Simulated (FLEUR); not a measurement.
# MnV (Pm-3m) in FLEUR: single point with PBE

Aim: the single point of MnV with PBE.

Program: FLEUR MaX-R8.1 (later development tree). These are calculated values, not measurements. Logs are shortened: lines on timing, memory, paths and dates and some standing lists are left out, and cuts for length are marked.

## (1) Starting point

It takes space group Pm-3m (No. 221, cubic). Conventional cell: a = 2.900 Å, b = 2.900 Å, c = 2.900 Å, α = 90.00°, β = 90.00°, γ = 90.00°. Mn (site symmetry m-3m) is surrounded by 8 V at 2.51 Å. Around V (site symmetry m-3m) lie 8 Mn at 2.51 Å.

## (2) Single point, PBE, collinear spin, ferromagnetic start

inp.xml

```xml
<?xml version="1.0" encoding="UTF-8" standalone="no"?>
<fleurInput fleurInputVersion="0.39">
   <comment>
      MnV                                                                                                 
   </comment>
   <calculationSetup>
      <cutoffs Kmax="4.6" Gmax="14.3" GmaxXC="14.3" numbands="0"/>
      <scfLoop itmax="60" minDistance="0.00001" maxIterBroyd="15" imix="Anderson" alpha="0.05" precondParam="0.0" spinf="2.0" sdNocoIR="T"/>
      <coreElectrons ctail="T" frcor="F" kcrel="0" coretail_lmax="0"/>
      <xcFunctional name="pbe" relativisticCorrections="F"/>
      <magnetism jspins="2"/>
      <soc l_soc="F" theta="0.0" phi="0.0" spav="F"/>
      <expertModes spex="0" secvar="F"/>
      <geometryOptimization l_f="T" forcealpha="1.0" forcemix="BFGS" epsdisp="0.0005" epsforce="0.0002"/>
      <ldaU l_linMix="F" mixParam="0.05" spinf="1.0"/>
   </calculationSetup>
   <cell>
      <bzIntegration valenceElectrons="28.0" mode="hist" fermiSmearingEnergy="0.00183747">
         <kPointListSelection listName="default-1"/>
         <!-- k-points included here -->
         <xi:include xmlns:xi="http://www.w3.org/2001/XInclude" href="kpts.xml"> </xi:include>
      </bzIntegration>
      <!-- symmetry operations included here -->
      <xi:include xmlns:xi="http://www.w3.org/2001/XInclude" href="sym.xml"> </xi:include>
      <bulkLattice scale="1.0">
         <bravaisMatrix>
            <row-1>    5.4802057613399997     0.0000000000000000     0.0000000000000000</row-1>
            <row-2>    0.0000000000000000     5.4802057613399997     0.0000000000000000</row-2>
            <row-3>    0.0000000000000000     0.0000000000000000     5.4802057613399997</row-3>
         </bravaisMatrix>
      </bulkLattice>
   </cell>
   <atomSpecies>
      <species name="Manganese 5.500" element="Mn" atomicNumber="25">
         <mtSphere radius="2.13" gridPoints="727" logIncrement="0.017"/>
         <atomicCutoffs lmax="9" lnonsphr="9"/>
         <electronConfig flipSpins="F">
            <coreConfig>(1s1/2) (2s1/2) (2p1/2) (2p3/2)</coreConfig>
            <valenceConfig>(3s1/2) (3p1/2) (3p3/2) (4s1/2) (3d3/2) (3d5/2)</valenceConfig>
            <stateOccupation state="(3d3/2)" spinUp="2.0" spinDown="0.0"/>
            <stateOccupation state="(3d5/2)" spinUp="3.0" spinDown="0.0"/>
         </electronConfig>
         <energyParameters s="4" p="4" d="3" f="4"/>
         <lo type="SCLO" l="0" n="3" eDeriv="0"/>
         <lo type="SCLO" l="1" n="3" eDeriv="0"/>
         <lo type="SCLO" l="1" n="3" eDeriv="1"/>
         <lo type="SCLO" l="2" n="3" eDeriv="2"/>
         <lo type="SCLO" l="3" n="4" eDeriv="2"/>
      </species>
      <species name="Vanadium (3.501" element="V" atomicNumber="23">
         <mtSphere radius="2.13" gridPoints="727" logIncrement="0.017"/>
         <atomicCutoffs lmax="9" lnonsphr="9"/>
         <electronConfig flipSpins="F">
            <coreConfig>(1s1/2) (2s1/2) (2p1/2) (2p3/2)</coreConfig>
            <valenceConfig>(3s1/2) (3p1/2) (3p3/2) (4s1/2) (3d3/2) (3d5/2)</valenceConfig>
            <stateOccupation state="(3d3/2)" spinUp="1.2" spinDown="0.0"/>
            <stateOccupation state="(3d5/2)" spinUp="1.8" spinDown="0.0"/>
         </electronConfig>
         <energyParameters s="4" p="4" d="3" f="4"/>
         <lo type="SCLO" l="0" n="3" eDeriv="0"/>
         <lo type="SCLO" l="1" n="3" eDeriv="0"/>
         <lo type="SCLO" l="1" n="3" eDeriv="1"/>
         <lo type="SCLO" l="2" n="3" eDeriv="2"/>
         <lo type="SCLO" l="3" n="4" eDeriv="2"/>
      </species>
   </atomSpecies>
   <atomGroups>
      <atomGroup species="Manganese 5.500">
         <relPos label="                   1">.0000000000 .0000000000 .0000000000</relPos>
         <force calculate="T" relaxXYZ="TTT"/>
      </atomGroup>
      <atomGroup species="Vanadium (3.501">
         <relPos label="                   2">1.000/2.000 1.000/2.000 1.000/2.000</relPos>
         <force calculate="T" relaxXYZ="TTT"/>
      </atomGroup>
   </atomGroups>
   <output dos="F" band="F" slice="F">
      <checks vchk="F" cdinf="F"/>
      <bandDOS minEnergy="-.5*Htr" maxEnergy="0.5*Htr" sigma="0.015" storeEVData="T"/>
      <vacuumDOS vacdos="F" integ="F" star="F" nstars="0" locx1="0.0" locy1="0.0" locx2="0.0" locy2="0.0" nstm="0" tworkf="0.0"/>
      <unfoldingBand unfoldBand="F" supercellX="1" supercellY="1" supercellZ="1"/>
      <plotting iplot="0" polar="F">
         <plot TwoD="T" vec1="  1.0  0.0  0.0" vec2="  0.0  1.0  0.0" vec3="  0.0  0.0  1.0" zero="  0.0  0.0  0.0" file="plot"/>
      </plotting>
      <chargeDensitySlicing numkpt="0" minEigenval="0.0" maxEigenval="0.0" nnne="0" pallst="F"/>
      <specialOutput eonly="F"/>
      <moessbauerParams electricFieldGradient="T" isomerShift="T" coreHyperfine="T" valenceHyperfine="T"/>
      <magneticCircularDichroism mcd="F" energyLo="-10.0" energyUp="0.0"/>
   </output>
  <!-- We include the file relax.xml here to enable relaxations (see documentation) -->
  <xi:include xmlns:xi="http://www.w3.org/2001/XInclude" href="relax.xml"> <xi:fallback/> </xi:include>
</fleurInput>
```

crystal.txt

```
MnV
&input cartesian=F /
2.9000000000  0.0000000000  0.0000000000
0.0000000000  2.9000000000  0.0000000000
0.0000000000  0.0000000000  2.9000000000
1.8897261246
1.0 1.0 1.0

2
25 0.0000000000  0.0000000000  0.0000000000 : 5.500
23 0.5000000000  0.5000000000  0.5000000000 : 3.501

&kpt div1=9 div2=9 div3=9 gamma=T /
```

Potentials or basis: all-electron, FLAPW.

On the command line:

```bash
$ inpgen -f crystal.txt -profile fastHighL
$ # inp.xml edited to the form shown
$ fleur_MPI
```

Standard output:

```text
Welcome to FLEUR        (www.flapw.de)
      MaX-Release 8.1          (www.max-centre.eu)

 ========== k-point set info ==========
 Selected k-point list: default-1
 k-point list type: mesh
 9 x 9 x 9
 Number of k points: 35

 ------------Calculation Setup---------------------------
 Number of MPI-tasks      :            1
 Number of PE/node        :            1
 Number of OMP-threads    :            1
 Most efficient MPI parallelization for:
           1           5           7          35
 Additional eigenvalue parallelization possible
 Number of basis functions:          356
 Approximate size of matrices (H+S) per k-point:         0.002 GB
 --------------------------------------------------------
 Iteration:     1   Distance:      53.60473428 me/bohr^3
 Iteration:     2   Distance:      51.44799136 me/bohr^3
 Iteration:     3   Distance:      23.72334323 me/bohr^3
 Iteration:     4   Distance:      28.42455232 me/bohr^3
 Iteration:     5   Distance:      24.88533403 me/bohr^3
 Iteration:     6   Distance:      22.99046462 me/bohr^3
 Iteration:     7   Distance:      33.54153445 me/bohr^3
 Iteration:     8   Distance:      38.07308838 me/bohr^3
 Iteration:     9   Distance:      10.91271265 me/bohr^3
 Iteration:    10   Distance:       7.80912567 me/bohr^3
[... 31 lines left out ...]
 Iteration:    42   Distance:       0.00077860 me/bohr^3
 Iteration:    43   Distance:       0.00009697 me/bohr^3
 Iteration:    44   Distance:       0.00009535 me/bohr^3
 Iteration:    45   Distance:       0.00009301 me/bohr^3
 Iteration:    46   Distance:       0.00007407 me/bohr^3
 Iteration:    47   Distance:       0.00006146 me/bohr^3
 Iteration:    48   Distance:       0.00003879 me/bohr^3
 Iteration:    49   Distance:       0.00001681 me/bohr^3
 Iteration:    50   Distance:       0.00001641 me/bohr^3
 Iteration:    51   Distance:       0.00000407 me/bohr^3

 ********************************************************************
 Run finished successfully
 Stop message:
   Structural relaxation: Done
 ********************************************************************
```

Run time: 4.8 min. Hardware: 1 thread of Arm Neoverse V2, shared host; peak memory 0.07 GiB.

What came out:

- Free energy: -57361.7015 eV
- Band gap on the k mesh: none (metal or under the smearing width)
- Net moment: 0.00 μB per cell
- Valence electrons inside the program's atomic spheres: Mn 13.40; V 11.01 (radii Mn 2.13, V 2.13 bohr)

Levels at points of the mesh, in eV from the Fermi level:
Spin up:
```tsv
k point	band 11	band 12	band 13	band 14	band 15	band 16	band 17	band 18
(0.00, 0.00, 0.00)	-3.97	-0.84	-0.84	-0.84	1.19	1.19	2.58	2.58
```
Spin down:
```
           k point  band 11  band 12  band 13  band 14  band 15  band 16  band 17  band 18
(0.00, 0.00, 0.00)    -3.97    -0.84    -0.84    -0.84     1.19     1.19     2.58     2.58
```

Core levels (eV from the Fermi level):
```csv
atom,levels
1 Mn,"1s1/2 -6421.7, 2s1/2 -737.3, 2p1/2 -630.5, 2p3/2 -620.1"
2 V,"1s1/2 -5357.8, 2s1/2 -596.9, 2p1/2 -502.1, 2p3/2 -495.0"
```

Caveat: the starting moments collapsed, and a magnetic state may lie lower.
